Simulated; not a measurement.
Space group Aea2 (No. 41). a = 6.097 Å, b = 5.910 Å, c = 6.180 Å, α = 90.00°, β = 90.00°, γ = 90.00°
```tsv
atom	site	symmetry	x	y	z
S	4a	..2	0.0000	0.5000	0.4963
O	8b	1	0.1387	0.1536	0.1198
```

Equation of state of this SO2 structure (not necessarily the ground state), with shape and atoms relaxed at each volume where symmetry leaves them free. Method: DFT PBE+D3(BJ), scalar-relativistic, plane waves, PAW.

Cutoff 420 eV; k points 4×6×6 on the computed 6-atom cell (Γ-centred); Gaussian smearing, width 0.02 eV; no spin polarisation.

```tsv
V (Å³/atom)	E − E(largest V) (meV/atom)	P (GPa)	gap on mesh (eV)
16.332	5.48	1.47	2.33
16.888	1.23	0.98	2.42
17.445	-1.43	0.58	2.50
18.002	-2.93	0.26	2.57
18.559	-3.35	0.00	2.63
19.116	-3.01	-0.20	2.69
19.672	-2.08	-0.36	2.74
20.415	0.00	-0.52	2.81
```

Problem. Fit a third-order Birch–Murnaghan equation to E(V).

Solution. V0 = 18.58 Å³/atom, B0 = 8 GPa, B0' = 6.5.

Wall-clock times with 6 atoms in the input, where recorded: PBE+D3(BJ) fixed-volume relaxation (7 runs), 46 to 68 s each; PBE+D3(BJ) cell relaxation, 64 s. They ran on one thread of Arm Neoverse V2. Each time covers all that its run computed. The hosts were shared, and the program was a development build.
